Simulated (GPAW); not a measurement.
MnSe in GPAW: convergence with k mesh

MnSe:

```
Se Mn
1.0
     0.00000    2.91000    2.91000
     2.91000    0.00000    2.91000
     2.91000    2.91000    0.00000
Se Mn
1 1
Direct
  0.75000 0.75000 0.75000
  0.00000 0.00000 0.00000
```

| Quantity | Value |
| --- | --- |
| Program | GPAW 26.7.0 |
| Task | convergence study |
| Functional | PBEsol |
| Potentials or basis | PAW data sets generated in the run's folder for this functional |
| Cutoff | 600 eV |
| Basis | pw |
| k mesh | 2 × 2 × 2 |
| Occupations | fermi-dirac, width 0.05 eV |
| Spin | collinear spin, ferromagnetic start |
| Starting moments | [0.0, 4.0] μB |

These are the settings of the first run; the series varies k mesh, with any setting tied to it.

Hardware: 1 thread of Arm Neoverse V1, with other jobs on the host.

Task: The values tried are 2 × 2 × 2, 3 × 3 × 3, 4 × 4 × 4, 5 × 5 × 5, 6 × 6 × 6, 7 × 7 × 7, 9 × 9 × 9, 11 × 11 × 11, loosest first. From which on does the energy stay within 1 meV/atom of the tightest run that finished?

Result: From 9 × 9 × 9 on.

| k mesh | energy less the tightest run, at zero smearing (meV/atom) | pressure (GPa) | largest site moment (μB) | SCF cycles | CPU time (s) | peak memory (GiB) |
| --- | --- | --- | --- | --- | --- | --- |
| 2 × 2 × 2 | 254.99 | -4.18 | 3.82 | 11 | 11 | 0.16 |
| 3 × 3 × 3 | 50.11 | -0.45 | 4.12 | 11 | 12 | 0.16 |
| 4 × 4 × 4 | 10.73 | -0.02 | 4.19 | 11 | 18 | 0.16 |
| 5 × 5 × 5 | 3.52 | -0.53 | 4.16 | 12 | 22 | 0.17 |
| 6 × 6 × 6 | 0.05 | -0.52 | 4.16 | 11 | 30 | 0.18 |
| 7 × 7 × 7 | -1.19 | -0.39 | 4.17 | 11 | 36 | 0.18 |
| 9 × 9 × 9 | -0.45 | -0.06 | 4.19 | 11 | 58 | 0.2 |
| 11 × 11 × 11 | 0.00 | -0.09 | 4.19 | 11 | 87 | 0.24 |

Against the tightest run, the pressure stays within 0.1 GPa from 9 × 9 × 9 on; the largest site moment stays within 0.02 μB from 7 × 7 × 7 on. Meshes of other sizes hit other points, so gaps and Fermi surfaces needn't settle smoothly. The tightest run that finished is the yardstick and may itself not be fully converged.

Caveat, for the tightest run too: a cell with one magnetic atom can't hold antiferromagnetic order, which such compounds often take; semilocal functionals often make such compounds metallic where correlation or magnetic order opens a gap, which also shifts bond lengths.
